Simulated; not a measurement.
# Te2Mo: how well frozen cores do

The same cell of Te2Mo is computed with full-potential LAPW, PAW with frozen cores and datasets made for this crystal, to set the results side by side.

Method: DFT PBE, scalar-relativistic.

## Step 1: The structure to begin with

It takes space group P6_3/mmc (No. 194, hexagonal). The conventional cell has a = 3.518 Å, b = 3.518 Å, c = 13.974 Å, α = 90.00°, β = 90.00°, γ = 120.00°. Te (site symmetry 3m) has 3 Mo at 2.72 Å as nearest neighbours. Mo (site symmetry -6m2) is surrounded by 6 Te at 2.72 Å.

Coordinates:

```cif
data_structure
_symmetry_space_group_name_H-M 'P 1'
_symmetry_Int_Tables_number 1
_cell_length_a 3.5182
_cell_length_b 3.5182
_cell_length_c 13.9736
_cell_angle_alpha 90.000
_cell_angle_beta 90.000
_cell_angle_gamma 120.000
_cell_volume 149.79
loop_
_atom_site_label
_atom_site_type_symbol
_atom_site_fract_x
_atom_site_fract_y
_atom_site_fract_z
_atom_site_occupancy
Te1 Te 0.33333 0.66667 0.62100 1
Te2 Te 0.66667 0.33333 0.12100 1
Te3 Te 0.33333 0.66667 0.87900 1
Te4 Te 0.66667 0.33333 0.37900 1
Mo1 Mo 0.33333 0.66667 0.25000 1
Mo2 Mo 0.66667 0.33333 0.75000 1
```

Structure: COD 9009147, as refined from experiment and not relaxed.

Atoms are numbered in the order of the input: Te1, Te2, Te3, Te4, Mo5, Mo6.

## Step 2: Full-potential LAPW

Input file input.yaml:

```yaml
crystal:
  lattice:
    - [3.5181997508, 0.0, 0.0]
    - [-1.7590998754, 3.0468503597, 0.0]
    - [0.0, 0.0, 13.9736]
  atoms:
    - { symbol: Te, position: [0.3333333333, 0.6666666667, 0.621] }
    - { symbol: Te, position: [0.6666666667, 0.3333333333, 0.121] }
    - { symbol: Te, position: [0.3333333333, 0.6666666667, 0.879] }
    - { symbol: Te, position: [0.6666666667, 0.3333333333, 0.379] }
    - { symbol: Mo, position: [0.3333333333, 0.6666666667, 0.25] }
    - { symbol: Mo, position: [0.6666666667, 0.3333333333, 0.75] }
kpoints:
  mp_grid: { grid: [11, 11, 3] }
  band_path:
    path:
      - [0.0, 0.0, 0.0]
      - [0.5, 0.0, 0.0]
      - [0.3333333333, 0.3333333333, 0.0]
      - [0.0, 0.0, 0.0]
      - [0.0, 0.0, 0.5]
      - [0.5, 0.0, 0.5]
      - [0.3333333333, 0.3333333333, 0.5]
      - [0.0, 0.0, 0.5]
      - [0.5, 0.0, 0.5]
    npoints: 8
scf:
  occupations: { method: fermi_dirac, width: 0.05 }
hamiltonian:
  xc: pbe
  pseudopotentials: { kind: all_electron, lapw: { basis_error: 0.001 } }
output:
  forces: true
  stress: true
  eigenvalues: true
  populations: true
  dos: { projected: true, de: 0.2, e_range: [-14, 8] }
```

## Step 3: PAW with frozen cores

Changes to input.yaml since step 2:

```diff
@@ -30,3 +30,3 @@
   xc: pbe
-  pseudopotentials: { kind: all_electron, lapw: { basis_error: 0.001 } }
+  pseudopotentials: { kind: paw }
 output:
@@ -35,3 +35,5 @@
   eigenvalues: true
+  efg: { contact_densities: true }
   populations: true
+  bader: true
   dos: { projected: true, de: 0.2, e_range: [-14, 8] }
```

## Step 4: Datasets made for this crystal

Changes to input.yaml since step 3:

```diff
@@ -30,3 +30,3 @@
   xc: pbe
-  pseudopotentials: { kind: paw }
+  pseudopotentials: { kind: all_electron, datasets: crystal }
 output:
@@ -36,4 +36 @@
   efg: { contact_densities: true }
-  populations: true
-  bader: true
-  dos: { projected: true, de: 0.2, e_range: [-14, 8] }
```

(Steps that only read results are left out.)

Q: Predict the outcome of this session. Wanted: pressure; gap; largest force; Bader charges.

**Answer**, as computed:

```
           quantity                                               value
           pressure      LAPW 2.93, PAW 2.93, crystal datasets 2.93 GPa
         gap (LAPW)                     0.73 eV, indirect from Γ to K–Γ
      largest force  LAPW 0.174, PAW 0.175, crystal datasets 0.175 eV/Å
Bader charges (PAW)                              Te1 -0.30, Mo5 +0.59 e
```

**Reading.** The pressure of 2.9 GPa pushes the cell to expand, with the atoms held in place. A gap opens: 0.73 eV, indirect from Γ to K–Γ. Spin-orbit coupling is left out, though the cell holds Te; it can shift such gaps by tenths of an eV. Against the measured gap of Te2Mo, 0.96 eV (indirect; 77 K; “Surface transport and band gap structure of exfoliated 2H-MoTe2 crystals”, 2014, arxiv:1407.1219), the calculated 0.73 eV is off by -24.4 %. 2 values of this kind are on record (0.88 to 0.96 eV); this one was drawn at random among those near their median, those with a stated uncertainty first. Semilocal functionals fall short of gaps. The calculation has no temperature and no excitons, and leaves out spin-orbit coupling. The top eV of the valence band is mostly Mo 4d (57 % of the projected weight). The projection holds only the free atom's occupied shells (Te 5s, Te 5p, Mo 5s, Mo 4d in this range). The field gradient at Te1, the largest by crystal datasets, is -18.65 by PAW and -18.79 by crystal datasets (10²¹ V/m²), within 5 %. No spin–orbit coupling: at heavy atoms the gradients can be off by tens of per cent for that reason. PAW lies less than 0.01 GPa from LAPW in pressure and less than 0.01 eV in the gap. The forces differ by at most 1 meV/Å in a component, on a largest force of 0.174 eV/Å. LAPW took about 2.6 times as long as PAW (85 s against 33 s, on a shared host and with the outputs that each input asks for).

**Sources of the measured values.**

Refinement of the X-ray pair distribution function of a ground, Te-flux-grown powder at 300 K gives a = 3.5186 Å and c = 13.9631 Å [11]. The smallest, indirect gap was measured in three ways on crystals grown by chemical vapour transport: 0.83 ± 0.05 eV from the threshold voltages of ionic-liquid-gated flakes at 270 K, 0.88 ± 0.05 eV from the extrapolated optical absorption edge at room temperature, and 0.96 ± 0.02 eV from tunnelling band onsets at 77 K [3]. The errors stand for band tails, the unknown energy of the phonon involved and sample-to-sample scatter, respectively [3]. Cooling widens the gap, which may explain part of the higher tunnelling value. Ellipsometry on exfoliated multilayers places the A exciton at 1.062 eV [10]; this is a bound state, so it lies below the direct quasiparticle gap. At 1550 nm the refractive index is about 4.84 in-plane and 3.3 out-of-plane [10], the latter being harder to determine by this technique. Photoemission from bulk-like flakes at 30–40 K gives a valence-band splitting at K of 252 meV, larger than in the monolayer and bilayer [8]. The splitting contains both spin-orbit and interlayer coupling, so a scalar-relativistic calculation is no match for it. The hole mass fitted at K along Γ–K is 1.56 m₀, about 2.5 times the value calculated in the same paper [8]; it depends on the fit range and should be used with caution.

Room-temperature Raman spectra of commercial crystals show E₂g² at 26.9, E₁g at 119.6 (edge plane only), A₁g at 173.3 and E₂g¹ at 234.0 cm⁻¹ with 632.8 nm excitation [1]. With 488 nm excitation, A₁g is at 174.47 cm⁻¹ and the high-frequency in-plane mode, there labelled E₂g², at 235.80 cm⁻¹ [2]; the two sets thus differ by 1–2 cm⁻¹. Bands at 143.3, 183.4, 201.7 and 207.4 cm⁻¹ are assigned to second-order processes at M [1] and are not zone-centre frequencies. The silent bulk modes B₂g (40.3 cm⁻¹), E₂u (117.2 cm⁻¹) and B₁u (168.9 cm⁻¹) are derived from a force-constant fit to N-layer Raman data [4]. The infrared-active E₁u mode appears at 235 cm⁻¹ in absorption spectra taken under pressure [5]. Resistivity indicates metallization at 15 GPa [6]. Muon spin rotation finds a local field that saturates at 200 mT at low temperature, read as long-range magnetic order below about 40 K [11]. A later study concludes that the host has no intrinsic magnetic order and that the signal comes from a magnetic muonium state [7]; on that reading the field does not describe the undisturbed crystal. In a few-layer film on sapphire with Te:Mo = 1.91, the Mo 3d₅/₂ and 3d₃/₂ binding energies are 227.8 and 230.9 eV, and those of Te 3d₅/₂ and 3d₃/₂ are 572.4 and 582.8 eV [9]. The separation of the two 3d₅/₂ levels, 344.7 eV [9], does not depend on the energy reference and is the safer quantity to compare.

Sources

[1] "Polarization analysis of first- and second-order Raman scattering from MoTe$_2$ single crystal" (2016, arXiv:1612.06218)
[2] "MBE growth of 2H-MoTe2 and 1T'-MoTe2 on 3D substrates" (2017, arXiv:1705.00651)
[3] "Surface transport and band gap structure of exfoliated 2H-MoTe$_2$ crystals" (2014, arXiv:1407.1219)
[4] "Unified description of the optical phonon modes in $N$-layer MoTe$_2$" (2015, arXiv:1509.02823)
[5] "Broadband infrared study of pressure-tunable Fano resonance and metallization transition in 2H-MoTe2" (2022, doi:10.1038/s41598-022-22089-0)
[6] "Superconductivity in Weyl Semimetal Candidate MoTe2" (2015, arXiv:1508.03502)
[7] "Hydrogen-impurity induced unconventional magnetism in semiconducting molybdenum ditelluride" (2022, arXiv:2206.03051)
[8] "Direct Measurement of the Electronic Structure and band gap nature of atomic-layer-thick 2H-MoTe2" (2020, arXiv:2001.05894)
[9] "Structural and Electrical Properties of MoTe$_2$ and MoSe$_2$ Grown by Molecular Beam Epitaxy" (2016, arXiv:1603.02656)
[10] "Optical Constants of Several Multilayer Transition Metal Dichalcogenides Measured by Spectroscopic Ellipsometry in the 300–1700 nm Range: High Index, Anisotropy, and Hyperbolicity" (2022, doi:10.1021/acsphotonics.2c00433)
[11] "Magnetism in Semiconducting Molybdenum Dichalcogenides" (2017, arXiv:1711.05392)

“Surface transport and band gap structure of exfoliated 2H-MoTe2 crystals”, 2014, arxiv:1407.1219 reports, for a bulk crystal of Te2Mo: band gap 0.96 ± 0.02 eV (indirect) at 77 K; band gap 0.88 ± 0.05 eV (indirect) at 300 K.
